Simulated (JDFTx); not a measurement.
**AgI under changes of volume**

One of the cells (33.902 Å³/atom); the others are scaled copies at fixed shape and fractional positions:

```xyz
2
Lattice="0.0000 3.2365 3.2365 3.2365 0.0000 3.2365 3.2365 3.2365 0.0000" Properties=species:S:1:pos:R:3 pbc="T T T"
I     4.8548    4.8548    4.8548
Ag    0.0000    0.0000    0.0000
```

Measurements of this composition are mostly on another form, of space group No. 229.

```yaml
Program: JDFTx 1.7.0 (patched build)
Functional: PBEsol
Potentials_or_basis: PseudoDojo-SR-PBEsol-0.4.1-standard with smoothed tails
Cutoff: 1116 eV
Density_cutoff: 8925 eV
k_mesh: 7 × 7 × 7
Occupations: fermi-dirac, width 0.05 eV
Spin: no spin polarisation
```

| volume (Å³/atom) | energy over the lowest point (meV/atom) | pressure (GPa) | gap on the mesh (eV) |
| --- | --- | --- | --- |
| 31.868 | 11.74 | 2.2 | 1.19 |
| 32.546 | ? | ? | ? |
| 33.224 | 0.58 | 0.4 | 1.20 |
| 33.902 | 0.00 | -0.3 | 1.20 |
| 34.580 | 2.23 | -0.9 | 1.20 |
| 35.258 | 6.91 | -1.4 | 1.20 |
| 35.936 | 13.74 | -1.9 | 1.21 |

Task: What does the run at 32.546 Å³/atom give?

Result: Energy over the lowest point 4.34 meV/atom; pressure 1.2 GPa; gap on the mesh 1.19 eV.

Worked out: A Birch-Murnaghan fit of order 3 (a polynomial in V^(-2/3)) to the other rows has its minimum at 33.69 Å³/atom with B0 = V·E''(V) = 34 GPa and B' = 5.5. It gives 4.34 meV/atom at 32.546 Å³/atom, against the run's 4.34, and -dE/dV = 1.3 GPa, against 1.2. A straight line through the other rows of the gap, of slope 0.128 eV per unit of ln V (its deformation potential), gives 1.19 eV, against the run's 1.19.

Energies are extrapolated to zero smearing.

Caveats: spin-orbit coupling is left out, which moves the levels of the heavy elements.

Run times: 7 timed runs behind this (PBEsol equation of state; inputs of 2 atoms) needed 1.9 to 2.3 min of wall time each (median 2 min), on one thread of Intel Xeon Platinum 8259CL (Skylake/Cascade Lake). Launch command: `jdftx -c 1 -i AgI.in -o AgI.out`. The hosts were shared, so the times are rough.
